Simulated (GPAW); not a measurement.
# FePbO3 (Pm-3m) in GPAW: equation of state with LDA

Aim: the equation of state of FePbO3 with LDA.

Program: GPAW 26.7.0. These are calculated values, not measurements. Logs are shortened: lines on timing, memory, paths and dates and some standing lists are left out, and cuts for length are marked. The log counts tension as positive stress, the text compression.

### Step 1. Starting point

The structure is cubic, space group Pm-3m (No. 221). Conventional cell: a = 3.948 Å, b = 3.948 Å, c = 3.948 Å, α = 90.00°, β = 90.00°, γ = 90.00°. Around Pb (site symmetry m-3m) lie 12 O at 2.79 Å. Fe (site symmetry m-3m) is surrounded by 6 O at 1.97 Å. Around O (site symmetry 4/mmm) lie 2 Fe at 1.97 Å.

Measurements of this composition are mostly on another form, of space group No. 63.

### Step 2. Equation of state, LDA, collinear spin, ferromagnetic start

run.py

```python
from ase import Atoms
from ase.eos import EquationOfState
from ase.io import Trajectory
from ase.units import GPa
from ase.parallel import parprint
from gpaw import GPAW, PW

atoms = Atoms(['Pb', 'Fe', 'O', 'O', 'O'],
              cell=[[3.947544, 0.0, 0.0],
                    [0.0, 3.947544, 0.0],
                    [0.0, 0.0, 3.947544]],
              scaled_positions=[[0.0, 0.0, 0.0],
                                [0.5, 0.5, 0.5],
                                [0.0, 0.5, 0.5],
                                [0.5, 0.0, 0.5],
                                [0.5, 0.5, 0.0]],
              pbc=True)
atoms.set_initial_magnetic_moments([0.0, 3.0, 0.0, 0.0, 0.0])

traj = Trajectory('eos.traj', 'w')
volumes, energies = [], []
for x in [0.94, 0.96, 0.98, 1.0, 1.02, 1.04, 1.06]:
    a = atoms.copy()
    a.set_cell(atoms.cell * x**(1 / 3), scale_atoms=True)
    calc = GPAW(mode=PW(800),
                xc='LDA',
                kpts={'size': (6, 6, 6), 'gamma': True},
                occupations={'name': 'fermi-dirac', 'width': 0.05},
                nbands=36,
                convergence={'density': 1e-05, 'energy': 1e-05},
                maxiter=150,
                txt=f'eos-{x:.2f}.txt')
    a.calc = calc
    energies.append(a.get_potential_energy(force_consistent=True))
    volumes.append(a.get_volume())
    p = -a.get_stress()[:3].mean() / GPa
    calc.write(f'eos-{x:.2f}.gpw')
    traj.write(a)
    parprint(f'{x:.2f} {volumes[-1]:10.4f} A^3 {energies[-1]:14.6f} eV {p:9.3f} GPa', flush=True)

v0, e0, B = EquationOfState(volumes, energies, eos='birchmurnaghan').fit()
parprint(f'V0 = {v0:.4f} A^3, E0 = {e0:.6f} eV, B0 = {B / GPa:.2f} GPa')
```

Potentials or basis: the program's PAW data sets (release 1.2.1) made for this functional, pw.

Launch:

```console
OMP_NUM_THREADS=1 mpirun -n 4 gpaw python run.py
```

The log of the run:

```text
__  _  _
 | _ |_)|_||  |
 |__||  | ||/\| - 26.7.0

Input parameters:
  mode=PW(ecut=800.0),
  convergence={'density': 1e-05, 'energy': 1e-05},
  kpts=MonkhorstPack(size=(6, 6, 6), gamma=True),
  maxiter=150,
  nbands=36,
  occupations=Occupations(name='fermi-dirac', width=0.05),
  xc=XC(name='LDA')

Diagonalizing LCAO Hamiltonian
Converting LCAO to pw mode
   .--------.
  /|        |
 * |        |
 |O|   Fe   |
 | |        |
 | .-O------.
 |/    O   /
 Pb-------*

Atoms  # Å, Bohr magnetons
|   | symbol |        x |        y |        z |    initial magnetic moments |
|---|--------|----------|----------|----------|-----------------------------|
| 0 |     Pb | 0.000000 | 0.000000 | 0.000000 | ( 0.0000,  0.0000,  0.0000) |
| 1 |     Fe | 1.933480 | 1.933480 | 1.933480 | ( 0.0000,  0.0000,  3.0000) |
| 2 |      O | 0.000000 | 1.933480 | 1.933480 | ( 0.0000,  0.0000,  0.0000) |
| 3 |      O | 1.933480 | 0.000000 | 1.933480 | ( 0.0000,  0.0000,  0.0000) |
| 4 |      O | 1.933480 | 1.933480 | 0.000000 | ( 0.0000,  0.0000,  0.0000) |

Unit cell  # Å
| periodic |        x |        y |        z |  lengths |    angles |
|----------|----------|----------|----------|----------|-----------|
|      yes | 3.866959 | 0.000000 | 0.000000 | 3.866959 | 90.000000 |
|      yes | 0.000000 | 3.866959 | 0.000000 | 3.866959 | 90.000000 |
|      yes | 0.000000 | 0.000000 | 3.866959 | 3.866959 | 90.000000 |

Number of symmetries: 48
Symmetry operations  # r_c * U_cc + t_c -> r_c
|    | kind |            matrix            |
|----|------|------------------------------|
|  0 |  E   |  1, 0, 0,  0, 1, 0,  0, 0, 1 |
|  1 |  σ   |  1, 0, 0,  0, 1, 0,  0, 0,-1 |
|  2 |  σ   |  1, 0, 0,  0, 0, 1,  0, 1, 0 |
|  3 |  C4  |  1, 0, 0,  0, 0, 1,  0,-1, 0 |
|  4 |  C4  |  1, 0, 0,  0, 0,-1,  0, 1, 0 |
|  5 |  σ   |  1, 0, 0,  0, 0,-1,  0,-1, 0 |
|  6 |  σ   |  1, 0, 0,  0,-1, 0,  0, 0, 1 |
|  7 |  C2  |  1, 0, 0,  0,-1, 0,  0, 0,-1 |
|  8 |  σ   |  0, 1, 0,  1, 0, 0,  0, 0, 1 |
|  9 |  C2  |  0, 1, 0,  1, 0, 0,  0, 0,-1 |
| 10 |  C3  |  0, 1, 0,  0, 0, 1,  1, 0, 0 |
| 11 |  S6  |  0, 1, 0,  0, 0, 1, -1, 0, 0 |
| 12 |  S6  |  0, 1, 0,  0, 0,-1,  1, 0, 0 |
| 13 |  C3  |  0, 1, 0,  0, 0,-1, -1, 0, 0 |
| 14 |  C4  |  0, 1, 0, -1, 0, 0,  0, 0, 1 |
| 15 |  S4  |  0, 1, 0, -1, 0, 0,  0, 0,-1 |
| 16 |  C3  |  0, 0, 1,  1, 0, 0,  0, 1, 0 |
| 17 |  S6  |  0, 0, 1,  1, 0, 0,  0,-1, 0 |
| 18 |  σ   |  0, 0, 1,  0, 1, 0,  1, 0, 0 |
| 19 |  C4  |  0, 0, 1,  0, 1, 0, -1, 0, 0 |
| 20 |  C2  |  0, 0, 1,  0,-1, 0,  1, 0, 0 |
| 21 |  S4  |  0, 0, 1,  0,-1, 0, -1, 0, 0 |
| 22 |  S6  |  0, 0, 1, -1, 0, 0,  0, 1, 0 |
| 23 |  C3  |  0, 0, 1, -1, 0, 0,  0,-1, 0 |
| 24 |  S6  |  0, 0,-1,  1, 0, 0,  0, 1, 0 |
| 25 |  C3  |  0, 0,-1,  1, 0, 0,  0,-1, 0 |
| 26 |  C4  |  0, 0,-1,  0, 1, 0,  1, 0, 0 |
| 27 |  σ   |  0, 0,-1,  0, 1, 0, -1, 0, 0 |
| 28 |  S4  |  0, 0,-1,  0,-1, 0,  1, 0, 0 |
| 29 |  C2  |  0, 0,-1,  0,-1, 0, -1, 0, 0 |
| 30 |  C3  |  0, 0,-1, -1, 0, 0,  0, 1, 0 |
| 31 |  S6  |  0, 0,-1, -1, 0, 0,  0,-1, 0 |
| 32 |  C4  |  0,-1, 0,  1, 0, 0,  0, 0, 1 |
| 33 |  S4  |  0,-1, 0,  1, 0, 0,  0, 0,-1 |
| 34 |  S6  |  0,-1, 0,  0, 0, 1,  1, 0, 0 |
| 35 |  C3  |  0,-1, 0,  0, 0, 1, -1, 0, 0 |
| 36 |  C3  |  0,-1, 0,  0, 0,-1,  1, 0, 0 |
| 37 |  S6  |  0,-1, 0,  0, 0,-1, -1, 0, 0 |
| 38 |  σ   |  0,-1, 0, -1, 0, 0,  0, 0, 1 |
| 39 |  C2  |  0,-1, 0, -1, 0, 0,  0, 0,-1 |
| 40 |  σ   | -1, 0, 0,  0, 1, 0,  0, 0, 1 |
| 41 |  C2  | -1, 0, 0,  0, 1, 0,  0, 0,-1 |
| 42 |  C2  | -1, 0, 0,  0, 0, 1,  0, 1, 0 |
| 43 |  S4  | -1, 0, 0,  0, 0, 1,  0,-1, 0 |
| 44 |  S4  | -1, 0, 0,  0, 0,-1,  0, 1, 0 |
| 45 |  C2  | -1, 0, 0,  0, 0,-1,  0,-1, 0 |
| 46 |  C2  | -1, 0, 0,  0,-1, 0,  0, 0, 1 |
| 47 |  i   | -1, 0, 0,  0,-1, 0,  0, 0,-1 |

BZ-sampling:
  Number of BZ points: 216
  Number of IBZ points: 20

  Monkhorst-Pack size: [6, 6, 6]
  Monkhorst-Pack shift: [0.08333333333333333, 0.08333333333333333, 0.08333333333333333]

K-points  # in reciprocal-cell coordinates
|     |                                coordinates |     weight |
|-----|--------------------------------------------|------------|
|   0 | (  0.00000000,   0.00000000,   0.00000000) | 0.00462963 |
|   1 | (  0.16666667,   0.00000000,   0.00000000) | 0.02777778 |
|   2 | (  0.16666667,   0.16666667,   0.00000000) | 0.05555556 |
|   3 | (  0.16666667,   0.16666667,   0.16666667) | 0.03703704 |
|   4 | (  0.33333333,   0.00000000,   0.00000000) | 0.02777778 |
|   5 | (  0.33333333,   0.16666667,   0.00000000) | 0.11111111 |
|   6 | (  0.33333333,   0.16666667,   0.16666667) | 0.11111111 |
|   7 | (  0.33333333,   0.33333333,   0.00000000) | 0.05555556 |
|   8 | (  0.33333333,   0.33333333,   0.16666667) | 0.11111111 |
|   9 | (  0.33333333,   0.33333333,   0.33333333) | 0.03703704 |
| ... |                                            |            |
|  19 | (  0.50000000,   0.50000000,   0.50000000) | 0.00462963 |

Plane wave coefficients: 3016
Cutoff: 800.0 eV

Spin-components: 2 (collinear spins)
Bands:           36
Projectors:      27
Spin-degeneracy: 1
Datatype:        complex128

Parallelization:
  kpt:    4
  domain: 1
  band:   1

Density:
  Valence electrons: 40.0
  Components: 2
  Grid points: [27 27 27]
  Charge: 0.0  # |e|

Potential:
  Grid points: [27 27 27]

species:
  Pb:
    name:    Lead
    Z:       82.0
    valence: 14
    core:    68
    charge:  0.0  # [|e|]
    compensation charges:
      type: gauss
      rc: 0.38  # [Å]
      lmax: 2
    cutoffs:
      filter: 2.36  # [Å]
      core: 2.43  # [Å]
    projectors
    | kind |    occ | energy [eV] | rcut [Å] |
    |------|--------|-------------|----------|
    |   6s |  2.000 |     -12.249 |    1.259 |
    |   6p |  2.000 |      -3.713 |    1.275 |
    |   5d | 10.000 |     -21.326 |    1.217 |
    |    s |        |      14.962 |    1.259 |
    |    p |        |      23.498 |    1.275 |
    |    d |        |       5.885 |    1.217 |

    Using partial waves for Pb as LCAO basis

  Fe:
    name:    Iron
    Z:       26.0
    valence: 8
    core:    18
    charge:  0.0  # [|e|]
    compensation charges:
      type: gauss
      rc: 0.33  # [Å]
      lmax: 2
    cutoffs:
      filter: 2.06  # [Å]
      core: 2.67  # [Å]
    projectors
    | kind |    occ | energy [eV] | rcut [Å] |
    |------|--------|-------------|----------|
    |   4s |  2.000 |      -5.481 |    1.164 |
    |   4p |  0.000 |      -1.431 |    1.058 |
    |   3d |  6.000 |      -7.753 |    1.058 |
    |    s |        |      21.730 |    1.164 |
    |    p |        |      25.780 |    1.058 |
    |    d |        |      19.459 |    1.058 |

    Using partial waves for Fe as LCAO basis

  O:
    name:    Oxygen
    Z:       8.0
    valence: 6
    core:    2
    charge:  0.0  # [|e|]
    compensation charges:
      type: gauss
      rc: 0.21  # [Å]
      lmax: 2
    cutoffs:
      filter: 1.17  # [Å]
      core: 0.83  # [Å]
    projectors
    | kind |    occ | energy [eV] | rcut [Å] |
    |------|--------|-------------|----------|
    |   2s |  2.000 |     -23.752 |    0.688 |
    |   2p |  4.000 |      -9.195 |    0.598 |
    |    s |        |       3.459 |    0.688 |
    |    p |        |      18.016 |    0.598 |
    |    d |        |       0.000 |    0.619 |

    Using partial waves for O as LCAO basis

Reference energy: -607612.597206  # eV

eigensolver:
  PPCG
  Converge bands: occupied
  niter=2

density mixing:
  MSR1-Mixer
  Pratt-step length: 0.05
  Maximum mixing coefficient: 0.75
  Old densities: 10
  SVD Regularization: 0.005
  Good broyden scale: 1.0
  Trust region scale: 1.0
  Backstep threshold: 4.0
  History deletion threshold: 6.0
  Fourier metric: weight=20.0, sigma=0.015

occupation numbers:
  Fermi-Dirac:
    width: 0.0500  # eV

poisson solver:
  ecut: 6400.0  # eV

xc functional:
  name: None

convergence criteria:
- Maximum integral of absolute [dens]ity change: 1e-05 electrons / valence electron
- Maximum [total energy] change in last 3 cyles: 1e-05 eV / valence electron
- Maximum integral of absolute [eigenst]ate change: 4e-08 eV^2 / valence electron
maximum number of iterations: 150

SCF iterations
|iter     | |      energy | eigst |  dens |  magmom |
|---------|-|-------------|-------|-------|---------|
|iter:   1| |  -42.624142 | +0.26 |       |  +3.0024|
|iter:   2| |  -40.747514 | -1.37 | -0.81 |  +3.0382|
|iter:   3| |  -38.871136 | -1.06 | -0.89 |  +3.1641|
|iter:   4| |  -38.551947 | -1.45 | -1.09 |  +3.0614|
|iter:   5| |  -38.251922 | -2.17 | -1.24 |  +3.1143|
|iter:   6| |  -38.268538 | -2.48 | -1.53 |  +3.2340|
|iter:   7| |  -38.253615 | -3.20 | -1.84 |  +3.2859|
|iter:   8| |  -38.256072 | -4.22 | -2.46 |  +3.3454|
|iter:   9| |  -38.256340 | -4.83 | -2.57 |  +3.3868|
|iter:  10| |  -38.256326c| -5.22 | -2.90 |  +3.4095|
|iter:  11| |  -38.256341c| -7.05 | -3.74 |  +3.4126|
|iter:  12| |  -38.256341c| -8.33c| -4.22 |  +3.4133|
|iter:  13| |  -38.256341c| -8.09c| -4.77 |  +3.4135|
|iter:  14| |  -38.256341c| -8.87c| -5.41c|  +3.4135|

Converged in 14 steps
Energy contributions relative to reference atoms: (reference = -607612.597206)

Energy contributions:
  Kinetic:          24.952214
  Coulomb:         -27.160757
  Zero:              0.674694
  External:          0.000000
  Xc:              -36.711780
  Entropy:          -0.021424
  Spinorbit:         0.000000
  ----------------------------
  Free energy:     -38.267053
  Extrapolated:    -38.256341

dipole moment: (-27.231561, -27.231561, -27.231561)  # |e|*Ang

Total magnetic moment: (0.000000, 0.000000, 3.413534)

Local magnetic moments
|        x |        y |        z |
|----------|----------|----------|
| 0.000000 | 0.000000 | 0.033752 |  # Pb   0
| 0.000000 | 0.000000 | 2.699513 |  # Fe   1
| 0.000000 | 0.000000 | 0.124124 |  # O    2
| 0.000000 | 0.000000 | 0.124124 |  # O    3
| 0.000000 | 0.000000 | 0.124124 |  # O    4

Fermi level: 7.113
Eigenvalues  # (at kpt = [0.000, 0.000, 0.000])
| band index |      eig [eV] | occ [0-1] |      eig [eV] | occ [0-1] |
|------------|---------------|-----------|---------------|-----------|
|          0 |       -11.730 |     1.000 |       -11.434 |     1.000 |
|        ... |               |           |               |           |
|         14 |         3.845 |     1.000 |         5.424 |     1.000 |
|         15 |         5.050 |     1.000 |         5.635 |     1.000 |
|         16 |         5.050 |     1.000 |         5.635 |     1.000 |
|         17 |         5.050 |     1.000 |         5.635 |     1.000 |
|         18 |         5.093 |     1.000 |         6.478 |     1.000 |
|         19 |         5.093 |     1.000 |         6.478 |     1.000 |
[... 8 lines left out ...]
|         28 |        14.734 |     0.000 |        15.741 |     0.000 |
|         29 |        16.246 |     0.000 |        17.003 |     0.000 |
|        ... |               |           |               |           |
|         35 |        25.086 |     0.000 |        25.227 |     0.000 |

No gap
No difference between direct/indirect transitions

Stress tensor  # eV/Ang^3
|         x |         y |        z |
|-----------|-----------|----------|
|  0.072821 | -0.000000 | 0.000000 |
| -0.000000 |  0.072821 | 0.000000 |
|  0.000000 |  0.000000 | 0.072821 |

# Writing to eos-0.94.gpw (mode='')
```

It took 8.4 min on 4 MPI ranks of Intel Xeon at 2.50GHz (Skylake/Cascade Lake), shared host; peak memory 0.39 GiB.

Results:

```
Equilibrium volume : 10.63 Å³/atom (rough: see the caveat)
Bulk modulus       : 162 GPa (rough)
```

Energy against volume, from the lowest point:
```
volume (Å³/atom)  energy (meV/atom)
          11.565               0.00
          11.811              19.57
          12.057              43.00
          12.303              69.50
          12.549              98.48
          12.795             130.11
          13.041             164.26
```

Caveat: the minimum lies near or beyond the end of the volumes run.
